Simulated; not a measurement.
Space group P3m1 (No. 156). a = 4.213 Å, b = 4.213 Å, c = 4.990 Å, α = 90.00°, β = 90.00°, γ = 120.00°
```tsv
atom	site	symmetry	x	y	z
Sr	1a	3m.	0.0000	0.0000	0.0024
Ga	1c	3m.	0.6667	0.3333	0.5576
Ge	1b	3m.	0.3333	0.6667	0.4402
H	1c	3m.	0.6667	0.3333	0.9040
```

Equation of state of this SrGaGeH structure (not necessarily the ground state), with shape and atoms relaxed at each volume where symmetry leaves them free. Theory: DFT r2SCAN, scalar-relativistic, plane waves, PAW.

Plane waves to 500 eV, a k mesh through Γ of 9×9×6 on the computed 4-atom cell and Gaussian smearing (0.02 eV); no spin polarisation.

```csv
V (Å³/atom),E − E(largest V) (meV/atom),P (GPa),gap on mesh (eV)
18.026,2.36,3.52,0.80
18.601,-6.83,1.64,0.86
19.177,-9.73,0.01,0.91
19.752,-7.21,-1.39,0.85
20.327,0.00,-2.60,0.71
```

Task: Fit a third-order Birch–Murnaghan equation to E(V).

Result: V0 = 19.18 Å³/atom, B0 = 50 GPa, B0' = 3.9.

Cost: 5 runs of about 14 core-minutes in all, on Arm Neoverse V2 (shared hosts).